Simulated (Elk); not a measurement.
# Gd (P63/mmc): Fourier components of the computed spin density

```
Gd
1.0
     3.63600    0.00000    0.00000
    -1.81800    3.14887    0.00000
     0.00000    0.00000    5.78260
Gd
2
Direct
  0.33333 0.66667 0.25000
  0.66667 0.33333 0.75000
```

Geometry: a structure as deposited in COD; nothing is relaxed.

Functional, mesh and filling: PBE, 8×8×5 k mesh, Fermi–Dirac smearing of 0.05 eV. Elk is version 11.2.3 with local patches, all-electron APW+lo. Site moments are integrated in spheres about the atoms. Seed fields start moments on Gd1↑, Gd2↑.

Site moments (μB): Gd1 7.20, Gd2 7.20. Cell moment 15.21 μB.

F_M is the Fourier component of the spin density over the cell (no orbital part, no thermal factor), F_c that of the electron density; indices refer to the reciprocal vectors of the cell shown.

| h k l | equivalent reflections | sin θ/λ (1/Å) | size of F_M (μB/cell) | size of F_c (e/cell) |
| --- | --- | --- | --- | --- |
| 0 0 0 | 1 | 0.000 | 15.213 | 128.00 |
| 0 0 1 | 2 | 0.086 | 0.000 | 0.00 |
| 1 -1 0 | 6 | 0.159 | 6.026 | 55.34 |
| 0 0 -2 | 2 | 0.173 | ? | 108.70 |
| -1 0 -1 | 12 | 0.181 | 9.533 | 93.20 |
| 1 0 -2 | 12 | 0.235 | 4.817 | 50.26 |
| 0 0 -3 | 2 | 0.259 | 0.000 | 0.00 |
| 2 -1 0 | 6 | 0.275 | 8.570 | 95.10 |
| 1 1 -1 | 12 | 0.288 | 0.000 | 0.00 |
| 0 1 -3 | 12 | 0.304 | 6.732 | 79.10 |
| -2 2 0 | 6 | 0.318 | 3.711 | 44.86 |
| -1 2 2 | 12 | 0.325 | 7.211 | 88.78 |
| 2 -2 1 | 12 | 0.329 | 6.163 | ? |
| 0 0 4 | 2 | 0.346 | 6.755 | 86.28 |
| 2 0 -2 | 12 | 0.362 | 3.176 | 42.24 |
| -1 2 3 | 12 | 0.378 | 0.000 | 0.00 |
| 1 -1 -4 | 12 | 0.381 | 2.948 | 41.20 |
| 0 -2 -3 | 12 | 0.410 | 4.521 | ? |
| 3 -1 0 | 12 | 0.420 | 2.516 | 39.11 |
| -1 3 1 | 24 | 0.429 | 4.214 | 67.02 |
| 0 0 5 | 2 | 0.432 | 0.000 | 0.00 |
| -1 2 4 | 12 | 0.442 | 4.604 | 76.12 |
| 3 -1 -2 | 24 | 0.454 | 2.174 | 37.46 |
| 1 -1 5 | 12 | 0.461 | 3.702 | 64.40 |
| 2 -2 -4 | 12 | 0.470 | 2.064 | 36.77 |
| -3 3 0 | 6 | 0.476 | 3.978 | 72.92 |

**Question.** Fill in "size of F_c (e/cell)" for the row "2 -2 1".

**Answer.** 76.43.

**Question.** What belongs in the row "0 0 -2", column "size of F_M (μB/cell)"?

**Answer.** 11.386.

**Question.** What belongs in the row "0 -2 -3", column "size of F_c (e/cell)"?

**Answer.** 68.65.

Elk makes no search for lower states. Without U a semilocal functional puts the f levels too near the Fermi level, which can change moments and the order of magnetic states; site and cell moments are spin moments. Spin–orbit coupling is left out although heavy atoms are present. With open f shells a run can end in a state that isn't the lowest. None of this fixes the real material's magnetic order: only patterns that fit the cell were computed, at zero temperature, with a functional that can overstate moments.

Run time: the Elk run behind this (2 atoms in its input) took 40 s on 2 threads of Arm Neoverse V2. The command was `OMP_NUM_THREADS=2 elk`. The host was shared, so the time is rough.
